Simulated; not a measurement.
## Density of states of TiRu

```xyz
2
Lattice="3.0670 0.0000 0.0000 0.0000 3.0670 0.0000 0.0000 0.0000 3.0670" Properties=species:S:1:pos:R:3 pbc="T T T"
Ti    1.5335    1.5335    1.5335
Ru    0.0000    0.0000    0.0000
```

The cell comes from COD entry 1527977, which wasn't checked; take it as a given geometry.

Method: DFT, PBEsol, all-electron LAPW, scalar-relativistic.

Sampling and basis: a Γ-centred 12×12×12 k mesh, Fermi–Dirac smearing of 0.05 eV, basis error target 0.5 meV/atom, no spin polarisation.

States per eV and cell, averaged over 0.4 eV, from -7.4 to 1.2 eV, with energies (bin centres) from the Fermi level; empty bins are left out. The partial columns, the largest 5 alone, are projections on Löwdin-orthogonalised atomic shells (those that the program's projection atoms carry: the occupied ones and, for some elements, an empty d or f shell; other empty shells have no column), summed over atoms of an element. Weights on diffuse s and p shells depend on that basis and aren't pure angular character.

| E (eV) | total | Ru 4d | Ti 3d | Ru 5s | Ti 4s | Ti 3p |
| --- | --- | --- | --- | --- | --- | --- |
| -7.3 | 0.01 | 0.00 | 0.00 | 0.00 | 0.00 | 0.00 |
| -6.9 | 0.07 | 0.00 | 0.00 | 0.03 | 0.03 | 0.00 |
| -6.5 | 0.13 | 0.00 | 0.00 | 0.06 | 0.06 | 0.00 |
| -6.1 | 0.18 | 0.01 | 0.00 | 0.08 | 0.08 | 0.00 |
| -5.7 | 0.25 | 0.02 | 0.01 | 0.11 | 0.10 | 0.00 |
| -5.3 | 0.35 | 0.04 | 0.02 | 0.14 | 0.12 | 0.01 |
| -4.9 | 1.07 | 0.44 | 0.16 | 0.23 | 0.20 | 0.01 |
| -4.5 | 2.59 | 1.39 | 0.52 | 0.38 | 0.24 | 0.02 |
| -4.1 | 3.09 | 2.02 | 0.64 | 0.16 | 0.22 | 0.01 |
| -3.7 | 2.27 | 1.49 | 0.54 | 0.08 | 0.12 | 0.01 |
| -3.3 | 3.08 | 2.21 | 0.65 | 0.07 | 0.09 | 0.02 |
| -2.9 | 3.46 | 2.54 | 0.81 | 0.05 | 0.01 | 0.01 |
| -2.5 | 2.50 | 1.79 | 0.58 | 0.08 | 0.01 | 0.01 |
| -2.1 | 3.20 | 2.26 | 0.70 | 0.12 | 0.05 | 0.01 |
| -1.7 | 3.04 | 2.00 | 0.72 | 0.13 | 0.11 | 0.01 |
| -1.3 | 2.48 | 1.33 | 0.75 | 0.09 | 0.19 | 0.01 |
| -0.9 | 1.32 | 0.58 | 0.46 | 0.05 | 0.13 | 0.00 |
| -0.5 | 0.58 | 0.17 | 0.23 | 0.04 | 0.07 | 0.00 |
| -0.1 | 0.48 | 0.12 | 0.24 | 0.02 | 0.04 | 0.00 |
| 0.3 | 0.58 | 0.14 | 0.37 | 0.01 | 0.02 | 0.00 |
| 0.7 | 2.71 | 0.99 | 1.58 | 0.03 | 0.04 | 0.00 |
| 1.1 | 5.07 | 1.55 | 3.31 | 0.04 | 0.06 | 0.00 |

Which of the resolved shells contributes most within 0.3 eV of the Fermi level?

Ti 3d, with 55 % of all states there; Ru 4d follows with 25 %.

Where is the centre of the filled Ru 4d states between -14 eV and the top of the filled states?

-2.84 eV from the Fermi level.

Run time: the run behind this (2 atoms in its input) took 32 s on one thread of Arm Neoverse V2, with a peak memory of 0.46 GiB. The command was `dft run input.yaml --threads 1 --pin off --max-ram 3072MiB --backend cpu --events-out ev --progress --plain --runs-dir out`. The host was shared, so the time is rough. The program was a development build.
